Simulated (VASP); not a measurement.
# HfS₂: relaxation of the cell

HfS₂, P-3m1 (no. 164), 3 atoms in the cell. PBE with D3(BJ); PAW potentials Hf_pv, S (PBE set).

## Input

INCAR.step1:
```
SYSTEM = HfS2
PREC = Accurate ; ENCUT = 470
EDIFF = 1E-8 ; ISMEAR = 0
SIGMA = 0.02 ; LREAL = .FALSE.
LASPH = .TRUE. ; ALGO = Normal
NELM = 120 ; LWAVE = .FALSE.
LCHARG = .FALSE. ; GGA = PE
IVDW = 12 ; IBRION = 2
ISIF = 3 ; NSW = 60
EDIFFG = -0.005 ; KPAR = 4
```

INCAR.step2, as INCAR.step1 but for:
```
- IBRION = 2
- EDIFFG = -0.005
+ IBRION = 1
+ EDIFFG = -0.001
```

KPOINTS:
```
k-points
0
Gamma
  10 10 6
```

POSCAR.step1:
```
HfS2
1.0
    3.6396641800      0.0000000000      0.0000000000
   -1.8198320900      3.1520416411      0.0000000000
    0.0000000000      0.0000000000      6.0555624700
Hf S
1 2
Direct
    0.0000000000      0.0000000000      0.0000000000
    0.3333333333      0.6666666667      0.2360479500
    0.6666666667      0.3333333333      0.7639520500
```

Commands (each step's output is kept before the next begins):
```
cat potpaw_PBE.64/Hf_pv/POTCAR potpaw_PBE.64/S/POTCAR > POTCAR
cp INCAR.step1 INCAR
cp POSCAR.step1 POSCAR
mpirun -np 4 vasp_std > vasp.out
cp CONTCAR POSCAR
cp INCAR.step2 INCAR
mpirun -np 4 vasp_std > vasp.out
```

## Result

- Volume (A^3): 64.536
- Pressure left (GPa): 0.00
- Ionic steps: 18
- SCF steps in all: 188

Ionic steps (each pass sets up its plane waves anew for its first cell):

| Pass | Step | Energy (eV) | Largest force (eV/A) | Volume (A^3/atom) | Pressure (GPa) | SCF steps |
|---|---|---|---|---|---|---|
| 1 | 1 | -23.85748 | 0.1642 | 23.1572 | -1.09 | 17 |
| 1 | 2 | -23.86405 | 0.3273 | 22.6333 | 0.74 | 12 |
| 1 | 3 | -23.86419 | 0.3067 | 22.6973 | 0.51 | 8 |
| 1 | 4 | -23.87029 | 0.1558 | 22.5843 | 0.11 | 10 |
| 1 | 5 | -23.87173 | 0.0353 | 22.4950 | -0.20 | 9 |
| 1 | 6 | -23.87578 | 0.0302 | 22.3589 | -0.21 | 11 |
| 1 | 7 | -23.88516 | 0.0145 | 21.9493 | -0.19 | 12 |
| 1 | 8 | -23.88438 | 0.0362 | 21.1240 | 0.19 | 13 |
| 1 | 9 | -23.88876 | 0.0126 | 21.5983 | -0.02 | 13 |
| 1 | 10 | -23.88887 | 0.0072 | 21.5252 | 0.01 | 11 |
| 1 | 11 | -23.88886 | 0.0087 | 21.5447 | 0.00 | 9 |
| 1 | 12 | -23.88887 | 0.0043 | 21.5427 | -0.05 | 8 |
| 1 | 13 | -23.88887 | 0.0002 | 21.5434 | -0.03 | 6 |
| 2 | 14 | -23.88713 | 0.0006 | 21.5434 | -0.04 | 17 |
| 2 | 15 | -23.88714 | 0.0099 | 21.5271 | 0.04 | 8 |
| 2 | 16 | -23.88714 | 0.0020 | 21.5355 | -0.02 | 9 |
| 2 | 17 | -23.88714 | 0.0017 | 21.5332 | -0.02 | 7 |
| 2 | 18 | -23.88715 | 0.0004 | 21.5119 | -0.00 | 8 |

The volume after each pass is 21.5434, 21.5119 A^3/atom.

VASP 6.6.1 took 255 s on 4 cores (Intel Xeon Platinum 8488C (Sapphire Rapids)), a shared host.
